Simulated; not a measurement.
Runs of the program on ZnNi. Symmetry: Pm-3m, No. 221, cubic system. Conventional cell: a = 2.908 Å, b = 2.908 Å, c = 2.908 Å, α = 90.00°, β = 90.00°, γ = 90.00°. Zn (site symmetry m-3m) is surrounded by 8 Ni at 2.52 Å. Ni (site symmetry m-3m) has 8 Zn at 2.52 Å as nearest neighbours.

| task | level | potentials or basis | spin | U | fixed moment (μB) | cell | k mesh | cutoff (eV) | smearing | driver | hubbard projectors | eos | double counting | conventional | other keys | gap on the mesh (eV) | pressure (GPa) | moment (μB) |
| --- | --- | --- | --- | --- | --- | --- | --- | --- | --- | --- | --- | --- | --- | --- | --- | --- | --- | --- |
| computed Hubbard U | revPBE+U | NC | collinear, program default start | Ni d U = 2 eV | 0 | as given | 7 × 7 × 7 | 1400 | gaussian 0.1 eV | chain | ortho-atomic | - | fll (the default) | - | - | - | 0.5 | 0.00 |
| density of states | PBEsol+D4+U | built-in PAW | collinear, ferromagnetic start | Ni d U = 4.5 eV | - | as given | 9 × 9 × 9 | 420 | cold 0.1 eV | chain | ortho-atomic (the default) | - | amf | yes | - | none | -12.2 | 0.20 |
| density of states | PBEsol+D4+U | built-in PAW | collinear, ferromagnetic start | Ni d U = 4.5 eV | - | as given | 9 × 9 × 9 | 420 | cold 0.1 eV | - | ortho-atomic (the default) | - | amf | - | - | none | -12.2 | 0.20 |
| ladder of functionals | LDA+U | PseudoDojo LDA | collinear, ferromagnetic start | Ni d U = 3.5 eV | - | as given | 9 × 9 × 9 | 1333 | fermi-dirac 0.05 eV | chain | all-electron-atomic | - | fll | - | scf.initial_density.chi_scale = 0 | none | (a) | 0.00 |

Problem. Fill in the values left out.

Solution. (a) -17.1.

Caveats: the magnetic or orbital state may not be the lowest; the U is typed as a test and isn't derived for this compound; pairwise dispersion overbinds metals, which lowers pressure and volume (some runs); the potentials were made for another functional, which shifts forces and pressure (some runs); the total moment is fixed, so each spin has its own Fermi level (some runs); the thresholds are loose for stress (some runs).

A gap of «none» marks a metal or a gap under the smearing width.

The runs don't all hold the same shells in valence.

Runs at the PBE level aren't shown here.

Run times: 4 timed runs behind this (inputs of 2 atoms) took 16 to 22 s of wall time each, on 2 threads of Arm Neoverse V1. The hosts were shared, and the program was a development build.
